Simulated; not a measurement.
The system is CaHg.

```
Hg Ca
1.0
     3.75465    0.00000    0.00000
     0.00000    3.75465    0.00000
     0.00000    0.00000    3.75465
Hg Ca
1 1
Direct
  0.50000 0.50000 0.50000
  0.00000 0.00000 0.00000
```

The cell comes from a database or a generator and needn't be the stable form of this composition.

- Program: an electronic-structure code
- Task: relaxation of cell and atoms
- Functional: PBE
- Potentials or basis: built-in PAW
- Cutoff: 420 eV (not typed: the program's choice for these potentials)
- k mesh: 7 × 7 × 7
- Occupations: fermi-dirac, width 0.05 eV
- Spin: no spin polarisation

At the start: volume 26.47 Å³/atom.

Question: How do energy, volume and symmetry change on relaxing?

Answer: It ends after 4 steps and the volume is 27.42 Å³/atom (+3.6 %); space group Pm-3m (No. 221, to 0.05 Å).

The path:
```
step  energy change (eV)  largest force (eV/Å)  volume (Å³)
   1              0.0000                0.0000        52.93
   2             -0.0079                0.0000        54.71
   3             -0.0079                0.0000        54.84
   4             -0.0082                0.0000        54.84
```

Final structure:
```yaml
crystal:
  lattice:
    - [3.79925, 0.00000, 0.00000]
    - [0.00000, 3.79925, 0.00000]
    - [0.00000, 0.00000, 3.79925]
  atoms:
    - { symbol: Hg, position: [0.50000, 0.50000, 0.50000] }
    - { symbol: Ca, position: [0.00000, 0.00000, 0.00000] }
```

Caveat: the plane-wave basis is chosen anew once the cell has moved, so the energies of steps on either side of that aren't comparable.

The PBE cell relaxation behind this (2 atoms in its input) needed 5 s on 2 threads of Intel Xeon at 2.7 GHz, with a peak memory of 0.35 GiB. Command: `dft run input.yaml --threads 2 --pin off --max-ram 5632MiB --backend cpu --events-out ev --progress --plain --runs-dir out`. The host was shared, and the program was a development build.
